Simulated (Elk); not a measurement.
ZnSe (Stilleite):

```xyz
2
Lattice="0.0000 2.8338 2.8338 2.8338 0.0000 2.8338 2.8338 2.8338 0.0000" Properties=species:S:1:pos:R:3 pbc="T T T"
Se    4.2507    4.2507    4.2507
Zn    0.0000    0.0000    0.0000
```

Base run:

* Program: Elk 11.2.3 (patched build)
* Functional: LDA
* Potentials or basis: APW+lo
* rgkmax: 8
* k mesh: 8 × 8 × 8
* Occupations: fermi-dirac, width 0.05 eV
* Spin: no spin polarisation

Its results: band gap on the k mesh 1.03 eV, direct.

The run is repeated on the same cell with these changes: functional from LDA to TB-mBJ; muffin-tin radii from Zn 2.21, Se 2.21 bohr to Zn 2.17, Se 2.17 bohr. What comes out?

Band gap on the k mesh 2.85 eV, direct.

Caveats: this is a model potential without an energy functional, so only levels have meaning (some runs).

Not every run made on this cell is shown here.

Wall-clock times with 2 atoms in the input: LDA band structure, 14 s on 4 threads of Arm Neoverse V2; TB-mBJ band structure, 3.7 min on 4 threads of Intel Xeon at 2.5 GHz (Skylake/Cascade Lake). This isn't a like-for-like benchmark. The hosts were shared, so the times are rough.
